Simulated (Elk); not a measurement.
An Elk run on SmO with settings drawn from a wide range, so not all are converged; totals and levels move with the basis, and no second program has checked them. These are results of DFT, Wu-Cohen GGA, all-electron APW+lo, Dirac cores, scalar-relativistic bands (Elk 11.2.3 with local patches), not measurements. Elk's input is in atomic units.

Command: `OMP_NUM_THREADS=1 elk` The run took 0.02 s on 1 thread of Arm Neoverse V1, on a shared host, peak memory 0.04 GiB.

```
tasks
  0
  110
  115
  15
  10

xctype
  26

rgkmax
  6

gmaxvr
  18

lmaxapw
  8

lmaxo
  8

lmaxi
  4

nrmtscf
  2

nempty
  4

epspot
  1e-06

epsengy
  0.0001

maxscl
  60

swidth
  0.0005

stype
  0

lradstp
  2

mixtype
  1

hmaxvr
  6

reducebf
  0.5

spinpol
  .true.

tforce
  .true.

sppath
  './'

avec
  0.00000000000 4.62918993462 4.62918993462
  4.62918993462 0.00000000000 4.62918993462
  4.62918993462 4.62918993462 0.00000000000

atoms
  2
  'Sm.in'
  1
  0.000000000000 0.000000000000 0.000000000000   0.000 0.000 -1.000
  'O.in'
  1
  0.500000000000 0.500000000000 0.500000000000   0.000 0.000 0.000

ngridk
  9 9 9

wplot
  120 100 1
  -0.55 0.3
```

Muffin-tin radii in the species files: O 1.69, Sm 2.62 bohr.

Structure from Materials Project entry mp-1611 (possibly hypothetical), not relaxed further. The listed cell was then made from it by scaling, straining or moving an atom.

What does the run give?

It refused before any iteration.
```
Error(init0): requested spin-polarised run with spin-unpolarised
 exchange-correlation functional
```
